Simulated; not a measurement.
SrCd (CsCl-type structure)

**What was measured.** A cell as deposited of cubic SrCd (space group Pm-3m), temperature not stated, from the Crystallography Open Database (1954), has a = 4.003 Å and 32.07 Å³/atom.

Computed with an electronic-structure code (plane waves, PAW, 420 eV cutoff): PBE, scalar-relativistic, no spin polarisation, Γ-centred 8×8×8 mesh, 0.05 eV Gaussian smearing. The datasets are the program's generated set soft_2.

```
Sr Cd
1.0
     4.06267    0.00000    0.00000
     0.00000    4.06267    0.00000
     0.00000    0.00000    4.06267
Sr Cd
1 1
Direct
  0.00000 0.00000 0.00000
  0.50000 0.50000 0.50000
```

The start was a prototype's sites filled with these elements; the Crystallography Open Database holds the compound in this structure.

The cell above was scaled in volume, its shape and atoms being fixed by the lattice's symmetry. Energies are counted from the cell above.

The cell is relaxed to zero pressure at this level.

| V (Å³/atom) | ΔE (meV/atom) | P from the stress (GPa) |
| --- | --- | --- |
| 31.684 | 8.89 | 1.62 |
| 32.187 | 4.57 | 1.13 |
| 32.857 | 1.10 | 0.53 |
| 33.528 | 0.00 | 0.00 |
| 34.198 | 1.02 | -0.48 |
| 34.869 | 3.96 | -0.91 |
| 35.875 | 11.54 | -1.46 |
| 36.880 | 22.29 | -1.91 |

**Question.** Do the energies and the pressures agree? Compare −ΔE/ΔV between neighbouring points (1 meV/Å³ = 0.1602 GPa) with the mean of their pressures.

**Answer.** 
```csv
interval (Å³/atom),−ΔE/ΔV (GPa),mean P (GPa)
31.68 to 32.19,1.4,1.4
32.19 to 32.86,0.8,0.8
32.86 to 33.53,0.3,0.3
33.53 to 34.20,-0.2,-0.2
34.20 to 34.87,-0.7,-0.7
34.87 to 35.87,-1.2,-1.2
35.87 to 36.88,-1.7,-1.7
```
They differ by 0.03 GPa at most.

**Question.** What do the two routes give for V0, B0 and B0′?

**Answer.** A third-order Birch–Murnaghan fit of the energies: V0 = 33.52 Å³/atom, B0 = 25 GPa, B0′ = 4.6. A polynomial of P in ln V, with B = −dP/d ln V at P = 0: V0 = 33.52 Å³/atom, B0 = 25 GPa, B0′ = 4.6.

B0·V0 = 25.4 GPa × 33.52 Å³ = 5.31 eV/atom sets the scale: near the minimum ΔE ≈ ½ B0 V0 x², with x = V/V0 − 1, and a pressure of 0.25 GPa squeezes the volume by about 1 %. At the ends of the curve: x = −5.5 % predicts 8.0 meV/atom and the run gives 8.9; x = +10.0 % predicts 26.6 meV/atom and the run gives 22.3. The curve is steeper than the parabola on the compressed side and flatter on the expanded side: the bulk modulus rises with pressure.

**Against experiment.** PBE gives 4.063 Å and 33.53 Å³/atom, +4.5 % in volume (+1.5 % in length) from the database's cell. PBE usually overestimates volumes by a few per cent. The static lattice also lacks zero-point motion and thermal expansion, roughly 1.5 to 3.6 % in volume at 300 K (room temperature assumed) by Grüneisen's rule, γ·3k_BT/(B0·V0) with γ of 1 to 2.5, so its own overestimate is larger than the figure. The run is a metal.

Cost: 8 of the runs behind this (PBE single point; inputs of 2 atoms) needed 0.91 to 7.6 s of wall time each (median 0.94 s), on 2 threads of Intel Xeon Platinum 8375C (Ice Lake). Launch command: `dft run input.yaml --threads 2 --pin off --max-ram 2662MiB --backend cpu --events-out ev --progress --plain --runs-dir out`. The hosts were shared with other jobs. The program was a development build.
